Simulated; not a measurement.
Write the native input for the program that does the following.

```
Task                  : relaxation of cell and atoms
Functional            : PBEsol
Potentials or basis   : built-in PAW
Cutoff                : 420 eV (not typed: the program's choice for these potentials)
k mesh                : 7 × 7 × 7
Occupations           : fermi-dirac, width 0.05 eV
Spin                  : no spin polarisation
Target pressure       : 30 GPa
Target pressure (GPa) : 30
```

S:

```xyz
6
Lattice="5.4090 3.1229 1.4267 -5.4090 3.1229 1.4267 0.0000 -6.2458 1.4267" Properties=species:S:1:pos:R:3 pbc="T T T"
S     4.1595   -1.7607    2.4018
S    -3.6046   -2.7219    2.4018
S    -0.5550    4.4826    2.4018
S    -4.1595    1.7607    1.8782
S     3.6046    2.7219    1.8782
S     0.5550   -4.4826    1.8782
```

This isn't the form of S at room conditions, which is orthorhombic, of S8 rings.

One way to write it, as run:

input.yaml

```yaml
crystal:
  lattice:
    - [5.409, 3.122887606, 1.4266666667]
    - [-5.409, 3.122887606, 1.4266666667]
    - [0.0, -6.2457752121, 1.4266666667]
  atoms:
    - { symbol: S, position: [0.8517, 0.0827, 0.7491] }
    - { symbol: S, position: [0.0827, 0.7491, 0.8517] }
    - { symbol: S, position: [0.7491, 0.8517, 0.0827] }
    - { symbol: S, position: [0.1483, 0.9173, 0.2509] }
    - { symbol: S, position: [0.9173, 0.2509, 0.1483] }
    - { symbol: S, position: [0.2509, 0.1483, 0.9173] }
hamiltonian:
  xc: pbesol
  pseudopotentials: { kind: paw }
kpoints:
  mp_grid: { grid: [7, 7, 7] }
scf:
  occupations: { method: fermi_dirac, width: 0.05 }
output:
  forces: true
  stress: true
  eigenvalues: true
  write_density: true
  write_potential: true
  elf: true
  volumetric_format: npy
relax:
  f_tol: 0.01
  max_steps: 40
  cell: { stress_tol: 0.05, p_target: 30.0 }
```

Potentials or basis: built-in PAW.

Command:

```sh
$ dft run input.yaml --threads 2 --pin off --max-ram 5632MiB --backend cpu --events-out ev --progress --plain --runs-dir out
```

Results of the run:

```json
{
 "Relaxed volume": "13.48 Å³/atom",
 "Relaxed cell": "a = 5.461 Å, b = 5.461 Å, c = 5.461 Å, α = 116.14°, β = 116.14°, γ = 116.14°",
 "Space group after relaxing (to 0.05 Å)": "R-3 (No. 148)",
 "Energy change on relaxing (the enthalpy is what falls)": "+450.8 meV/atom",
 "Ionic steps": "9",
 "Pressure after relaxing": "30.0 GPa",
 "Largest force after relaxing": "0.004 eV/Å",
 "Band gap on the k mesh": "0.32 eV, indirect (least direct gap 0.98 eV)"
}
```

Caveat: the volume moved by over 15 %; odd divisions of the mesh miss points on the zone boundary, where band edges often lie, so the gap on the mesh can be too wide; the plane-wave basis is chosen anew once the cell has moved, so the energies of steps on either side of that aren't comparable; the PAW data sets come from PBE, with cores solved anew for the run's functional, which leaves a small shift of forces and pressure.

Run time: 48 s on 2 threads of Arm Neoverse V2, on a shared host, peak memory 0.51 GiB.
